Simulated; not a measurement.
# InTe under changes of volume

One of the cells (29.218 Å³/atom); the others are scaled copies at fixed shape and fractional positions:

```
CELL_PARAMETERS angstrom
0.00000 3.08000 3.08000
3.08000 0.00000 3.08000
3.08000 3.08000 0.00000
ATOMIC_POSITIONS crystal
Te 0.50000 0.50000 0.50000
In 0.00000 0.00000 0.00000
```

| Property | Result |
| --- | --- |
| Program | unnamed code |
| Functional | LDA |
| Potentials or basis | all-electron LAPW, scalar-relativistic |
| Cutoff | 199 eV (chosen from the basis error) |
| Basis error allowed | 0.001 eV/atom |
| k mesh | 8 × 8 × 8 |
| Occupations | fermi-dirac, width 0.05 eV |
| Spin | no spin polarisation |

```tsv
volume (Å³/atom)	energy over the lowest point (meV/atom)	pressure (GPa)
27.465	5.71	2.0
28.049	0.71	0.8
28.634	0.00	-0.3
29.218	3.02	-1.3
29.802	9.36	-2.2
30.387	18.63	-2.9
30.971	?	?
```

Question: What does the run at 30.971 Å³/atom give?

Answer: Energy over the lowest point 30.55 meV/atom; pressure -3.6 GPa.

Worked out: A Birch-Murnaghan fit of order 3 (a polynomial in V^(-2/3)) to the other rows has its minimum at 28.45 Å³/atom with B0 = V·E''(V) = 52 GPa and B' = 5.2. It gives 30.44 meV/atom at 30.971 Å³/atom, against the run's 30.55, and -dE/dV = -3.6 GPa, against -3.6.

Energies are extrapolated to zero smearing.

Time and hardware: 7 timed runs behind this (LDA single point; inputs of 2 atoms) needed 4.4 to 4.9 s of wall time each (median 4.6 s), on one thread of Intel Xeon 6975P-C (Granite Rapids). Launch command: `dft run input.yaml --threads 1 --pin off --max-ram 3072MiB --backend cpu --events-out ev --progress --plain --runs-dir out`. The hosts were shared with other jobs. The program was a development build.
